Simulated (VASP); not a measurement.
# MgSe: G0W0 levels extrapolated to a complete basis

MgSe, Fm-3m (no. 225), 2 atoms in the cell. PBE, G0W0 extrapolated in the basis; PAW potentials Se_GW, Mg_sv_GW (PBE set).

GW scheme: G0W0; Iterations: 1; Response cutoff over orbital cutoff: 0.5; Orbital cutoffs (eV): (450 560 710); Frequency points: 48.

## Input

INCAR.step1:
```
ALGO = Normal
EDIFF = 1E-8
ENCUT = 450
GGA = PE
ISMEAR = 0
LASPH = T
LCHARG = F
LREAL = F
LWAVE = T
NELM = 150
PREC = Accurate
SIGMA = 0.05
```

INCAR.step2, as INCAR.step1 but for:
```
- ALGO = Normal
- NELM = 150
+ ALGO = Exact
+ ISTART = 1
+ LOPTICS = T
+ NBANDS = 893
+ NELM = 1
```

INCAR.step3:
```
ALGO = EVGW0
ENCUT = 450
ENCUTGW = 225
GGA = PE
ISMEAR = 0
ISTART = 1
LASPH = T
LCHARG = F
LREAL = F
LWAVE = F
NBANDS = 896
NBANDSGW = 12
NELMGW = 1
NOMEGA = 48
PREC = Accurate
PRECFOCK = Fast
SIGMA = 0.05
```

INCAR.step4:
```
ALGO = Normal
EDIFF = 1E-8
ENCUT = 560
GGA = PE
ISMEAR = 0
LASPH = T
LCHARG = F
LREAL = F
LWAVE = T
NELM = 150
PREC = Accurate
SIGMA = 0.05
```

INCAR.step5, as INCAR.step4 but for:
```
- ALGO = Normal
- NELM = 150
+ ALGO = Exact
+ ISTART = 1
+ LOPTICS = T
+ NBANDS = 1243
+ NELM = 1
```

INCAR.step6:
```
ALGO = EVGW0
ENCUT = 560
ENCUTGW = 280
GGA = PE
ISMEAR = 0
ISTART = 1
LASPH = T
LCHARG = F
LREAL = F
LWAVE = F
NBANDS = 1244
NBANDSGW = 12
NELMGW = 1
NOMEGA = 48
PREC = Accurate
PRECFOCK = Fast
SIGMA = 0.05
```

INCAR.step7:
```
ALGO = Normal
EDIFF = 1E-8
ENCUT = 710
GGA = PE
ISMEAR = 0
LASPH = T
LCHARG = F
LREAL = F
LWAVE = T
NELM = 150
PREC = Accurate
SIGMA = 0.05
```

INCAR.step8, as INCAR.step7 but for:
```
- ALGO = Normal
- NELM = 150
+ ALGO = Exact
+ ISTART = 1
+ LOPTICS = T
+ NBANDS = 1807
+ NELM = 1
```

INCAR.step9:
```
ALGO = EVGW0
ENCUT = 710
ENCUTGW = 355
GGA = PE
ISMEAR = 0
ISTART = 1
LASPH = T
LCHARG = F
LREAL = F
LWAVE = F
NBANDS = 1808
NBANDSGW = 12
NELMGW = 1
NOMEGA = 48
PREC = Accurate
PRECFOCK = Fast
SIGMA = 0.05
```

KPOINTS:
```
k-points
0
Gamma
  2 2 2
```

POSCAR:
```
MgSe
1.0
    0.0000000000      2.7255000000      2.7255000000
    2.7255000000      0.0000000000      2.7255000000
    2.7255000000      2.7255000000      0.0000000000
Se Mg
1 1
Direct
    0.5000000000      0.5000000000      0.5000000000
    0.0000000000      0.0000000000      0.0000000000
```

Commands (each step's output is kept before the next begins):
```
cat potpaw_PBE.64/Se_GW/POTCAR potpaw_PBE.64/Mg_sv_GW/POTCAR > POTCAR
cp INCAR.step1 INCAR
mpirun -np 4 vasp_std > vasp.out
cp INCAR.step2 INCAR
mpirun -np 4 vasp_std > vasp.out
cp INCAR.step3 INCAR
mpirun -np 4 vasp_std > vasp.out
rm WAVECAR CHG WAVEDER
cp INCAR.step4 INCAR
mpirun -np 4 vasp_std > vasp.out
cp INCAR.step5 INCAR
mpirun -np 4 vasp_std > vasp.out
cp INCAR.step6 INCAR
mpirun -np 4 vasp_std > vasp.out
rm WAVECAR CHG WAVEDER
cp INCAR.step7 INCAR
mpirun -np 4 vasp_std > vasp.out
cp INCAR.step8 INCAR
mpirun -np 4 vasp_std > vasp.out
cp INCAR.step9 INCAR
mpirun -np 4 vasp_std > vasp.out
```

## Result

- Gap on the mesh, extrapolated (eV): 2.81
- Gap at the zone centre, extrapolated (eV): 3.89
- Shift of the valence top, extrapolated (eV): -1.24
- Shift of the conduction bottom, extrapolated (eV): 0.12
- Largest miss of the line in the mesh gap (eV): 0.003

Levels against the basis:

| orbital cutoff (eV) | plane waves | bands | gap (eV) | gap at the zone centre (eV) | shift of the valence top (eV) | shift of the conduction bottom (eV) |
|---|---|---|---|---|---|---|
| 450 | 893 | 896 | 2.728 | 3.894 | -1.106 | 0.150 |
| 560 | 1243 | 1244 | 2.748 | 3.893 | -1.142 | 0.145 |
| 710 | 1807 | 1808 | 2.772 | 3.891 | -1.176 | 0.134 |

Limits: only the basis is extrapolated; the 2 × 2 × 2 mesh is far from converged.

VASP 6.6.1 took 86 s on 4 cores (AMD EPYC 9R45 (Zen 5)), a shared host.
